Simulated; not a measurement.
## AlNi: energy along a strain

AlNi, P4/mmm, a = 2.859 Å, c = 2.869 Å. The structure is a Materials Project entry; whether it is the stable form wasn't checked. The program: PBEsol, PAW, 420 eV, Γ-centred 20×20×20 mesh on 2 atoms, Gaussian smearing 0.15 eV; no spin polarisation. Cell vectors (Å): 2.021 -2.021 0.000; 2.021 2.021 0.000; 0.000 0.000 2.869. The cell is strained by x per cent times the pattern (0 1 0 0 0 0) in the order xx yy zz yz xz xy (engineering shears), with fractional coordinates held. y is the free energy over the start, V0 = 11.724 Å³/atom. Points with a strain past 8.5 % were computed too (5) and aren't used here.

| x (%) | y (meV/atom) |
| --- | --- |
| -7.50 | ? |
| -3.75 | 17.80 |
| 0.00 | 0.00 |
| 3.75 | 14.48 |
| 7.50 | 53.65 |

Question: Fit y = c2 x² + c3 x³ to the other rows, get the stiffness along the pattern, and predict the missing energy.

Answer: Least squares on the rows shown. y = 1.1560 x² − 0.027094 x³. The clamped-ion stiffness p·C·p = 2 × 11.56 eV × 160.2 / 11.724 Å³ = 316 GPa, which is C22 in these axes. At x = -7.50 the fit asked for gives 76.46 meV/atom. The run gave 76.43 meV/atom, so the fit is 0.03 meV/atom too high, within the rms miss on the fitted rows (0.21 meV/atom). The form still works here, 33 % of the fitted range beyond its end.

Cost: 10 runs of about 1.8 core-minutes in all, on Intel Xeon 6975P-C (Granite Rapids) (shared hosts).